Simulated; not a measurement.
CsFe2As2:

```
Cs As Fe
1.0
    -1.83584    1.83584    8.00644
     1.83584   -1.83584    8.00644
     1.83584    1.83584   -8.00644
Cs As Fe
1 2 2
Cartesian
  0.0000 0.0000 0.0000
  0.0000 0.0000 5.5143
  0.0000 0.0000 10.4986
  1.8358 0.0000 4.0032
  0.0000 1.8358 4.0032
```

The cell is a database's computed one.

Program: an electronic-structure code. Alike in all runs: task band structure; potentials or basis built-in PAW; spin collinear, ferromagnetic start; cell as given; k mesh 7 × 7 × 7; cutoff (eV) 420; smearing fermi-dirac 0.05 eV.

Question: Order these runs on this cell by their pressure, lowest first.
A. level LDA
B. level RPBE
C. level PBEsol

Answer: A (-7.3 GPa), C (-4.3 GPa), B (2.5 GPa).

Caveats: only a ferromagnetic start was run, and an antiferromagnetic order may lie lower in energy; the PAW data sets come from PBE, with cores solved anew for the run's functional, which leaves a small shift of forces and pressure.

Runs at the PBE level aren't shown here.

Wall times with 5 atoms in the input: RPBE band structure, 40 s; PBEsol band structure, 45 s; LDA band structure, 54 s. They ran on 2 threads of Arm Neoverse V2. The times give a sense of scale, and aren't a controlled comparison. The hosts were shared, and the program was a development build.
